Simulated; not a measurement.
Troubleshooting: Mn3O4

System: Mn3O4, the coordinates of a database entry, unrelaxed (space group I4_1/amd); the cell holds 14 atoms. Forces or pressure are large there, so the entry is far from the computed equilibrium and may be faulty or of a sample under other conditions, or the chosen U doesn't suit it. Source: COD entry 1514240; it may be a high-temperature, high-pressure or metastable form.

Level of theory: development build ahead of 0.2.0, DFT, r2SCAN+U, PAW, plane waves, scalar-relativistic.

```yaml
crystal:
  lattice:
    - [-2.88, 2.88, 4.73]
    - [2.88, -2.88, 4.73]
    - [2.88, 2.88, -4.73]
  atoms:
    - { symbol: Mn, position: [0.0, 0.0, 0.0], spin: 4.5 }
    - { symbol: Mn, position: [0.75, 0.25, 0.5], spin: 4.5 }
    - { symbol: Mn, position: [0.875, 0.625, 0.25], spin: 4.5 }
    - { symbol: Mn, position: [0.375, 0.625, 0.25], spin: 4.5 }
    - { symbol: Mn, position: [0.375, 0.625, 0.75], spin: 4.5 }
    - { symbol: Mn, position: [0.375, 0.125, 0.75], spin: 4.5 }
    - { symbol: O, position: [0.598, 0.384, 0.214] }
    - { symbol: O, position: [0.134, 0.42, 0.286] }
    - { symbol: O, position: [0.17, 0.384, 0.786] }
    - { symbol: O, position: [0.134, 0.848, 0.714] }
    - { symbol: O, position: [0.152, 0.866, 0.286] }
    - { symbol: O, position: [0.616, 0.402, 0.786] }
    - { symbol: O, position: [0.58, 0.866, 0.714] }
    - { symbol: O, position: [0.616, 0.83, 0.214] }
magnetization:
  spin_polarized: true
hamiltonian:
  xc: r2scan
  pseudopotentials: { kind: paw }
  hubbard: { sites: [{ species: Mn, l: d, u_eff: 3.1 }] }
basis:
  ecutwfc: 500
kpoints:
  mp_grid: { grid: [3, 3, 4] }
scf:
  occupations: { method: fermi_dirac, width: 0.02 }
  lower_state_search: "off"
  algorithm: density_mixing
  max_iter: 70
  mixing: { algorithm: anderson, ndim: 1, beta: 0.2, preconditioner: kerker }
output:
  forces: true
  stress: true
```

The starting density is a sum of atomic densities.

A static U favours moments and orbital order; the result depends on U and need not be the measured state. Only one magnetic start was run, with no search, so the state need not be the lowest.

Command:
```sh
dft run input.yaml --threads 2 --pin off --max-ram 5120MiB --backend cpu --events-out ev --progress --plain --runs-dir out
```

Time: 2.3 min on 2 threads of Arm Neoverse V2 (shared host), peak memory 1.2 GiB.

```json
{"iteration": "1", "Harris–Foulkes energy + 27977 (eV)": "0.1271", "largest residual (eV)": "2.51e+01", "M (μB)": "26.00", "absolute moment (μB)": "27.30"}
{"iteration": "2", "Harris–Foulkes energy + 27977 (eV)": "3.1098", "largest residual (eV)": "1.06e+01", "M (μB)": "26.00", "absolute moment (μB)": "27.37"}
{"iteration": "3", "Harris–Foulkes energy + 27977 (eV)": "3.6535", "largest residual (eV)": "5.72e+00", "M (μB)": "26.00", "absolute moment (μB)": "27.24"}
{"iteration": "4", "Harris–Foulkes energy + 27977 (eV)": "3.7316", "largest residual (eV)": "3.49e+00", "M (μB)": "26.00", "absolute moment (μB)": "27.12"}
{"iteration": "5", "Harris–Foulkes energy + 27977 (eV)": "3.5489", "largest residual (eV)": "2.33e+00", "M (μB)": "26.00", "absolute moment (μB)": "27.02"}
{"iteration": "6", "Harris–Foulkes energy + 27977 (eV)": "3.3488", "largest residual (eV)": "1.64e+00", "M (μB)": "26.00", "absolute moment (μB)": "26.94"}
{"iteration": "7", "Harris–Foulkes energy + 27977 (eV)": "3.1819", "largest residual (eV)": "1.20e+00", "M (μB)": "26.00", "absolute moment (μB)": "26.87"}
{"iteration": "14", "Harris–Foulkes energy + 27977 (eV)": "2.7003", "largest residual (eV)": "1.87e-01", "M (μB)": "26.00", "absolute moment (μB)": "26.60"}
{"iteration": "20", "Harris–Foulkes energy + 27977 (eV)": "2.6291", "largest residual (eV)": "4.79e-02", "M (μB)": "26.00", "absolute moment (μB)": "26.50"}
{"iteration": "26", "Harris–Foulkes energy + 27977 (eV)": "2.6149", "largest residual (eV)": "1.36e-02", "M (μB)": "26.00", "absolute moment (μB)": "26.46"}
{"iteration": "32", "Harris–Foulkes energy + 27977 (eV)": "2.6120", "largest residual (eV)": "4.16e-03", "M (μB)": "26.00", "absolute moment (μB)": "26.44"}
{"iteration": "39", "Harris–Foulkes energy + 27977 (eV)": "2.6113", "largest residual (eV)": "1.12e-03", "M (μB)": "26.00", "absolute moment (μB)": "26.43"}
{"iteration": "45", "Harris–Foulkes energy + 27977 (eV)": "2.6112", "largest residual (eV)": "3.77e-04", "M (μB)": "26.00", "absolute moment (μB)": "26.42"}
{"iteration": "51", "Harris–Foulkes energy + 27977 (eV)": "2.6112", "largest residual (eV)": "1.30e-04", "M (μB)": "26.00", "absolute moment (μB)": "26.42"}
{"iteration": "57", "Harris–Foulkes energy + 27977 (eV)": "2.6110", "largest residual (eV)": "4.59e-05", "M (μB)": "26.00", "absolute moment (μB)": "26.42"}
{"iteration": "64", "Harris–Foulkes energy + 27977 (eV)": "2.6110", "largest residual (eV)": "1.38e-05", "M (μB)": "26.00", "absolute moment (μB)": "26.42"}
{"iteration": "66", "Harris–Foulkes energy + 27977 (eV)": "2.6110", "largest residual (eV)": "9.81e-06", "M (μB)": "26.00", "absolute moment (μB)": "26.42"}
{"iteration": "67", "Harris–Foulkes energy + 27977 (eV)": "2.6110", "largest residual (eV)": "8.28e-06", "M (μB)": "26.00", "absolute moment (μB)": "26.42"}
{"iteration": "68", "Harris–Foulkes energy + 27977 (eV)": "2.6110", "largest residual (eV)": "6.97e-06", "M (μB)": "26.00", "absolute moment (μB)": "26.42"}
{"iteration": "69", "Harris–Foulkes energy + 27977 (eV)": "2.6110", "largest residual (eV)": "5.89e-06", "M (μB)": "26.00", "absolute moment (μB)": "26.42"}
{"iteration": "70", "Harris–Foulkes energy + 27977 (eV)": "2.6110", "largest residual (eV)": "4.97e-06", "M (μB)": "26.00", "absolute moment (μB)": "26.42"}
```

The run ends with: did not converge after 70 iterations: dr2 = 4.97e-6 (threshold 1.00e-7), under the density mixer `anderson` [...]

Question: Diagnose the failure and say what to change.

Answer: The residual is still falling at the end, but too slowly: by 6.7 decades in 70 iterations (from 2.5e+01 to 5.0e-06 eV); the run has run out of iterations. The setting at fault is “linear mixing, β 0.2, Kerker”: with the default settings (Broyden mixing, preconditioner Resta) the same cell converges in 15 iterations, ferromagnetic, site moments Mn1 4.14, Mn2 4.14, Mn3 3.38, Mn4 3.38, Mn5 3.38, Mn6 3.38 μB, total 26.00 μB per cell, a gap of 1.25 eV on the k-mesh. Kerker's filter damps long waves as a metal needs it; this cell has a gap, so the filter holds those waves back more than necessary. Changes that cure it: iteration limit raised to 200 (94 iterations); mixing history raised to 8 (21 iterations); a switch to direct minimisation allowed after 20 iterations, with a limit of 70 (27 iterations). No help: β raised to 0.5 (still too slow, last residual 6e-02 eV).
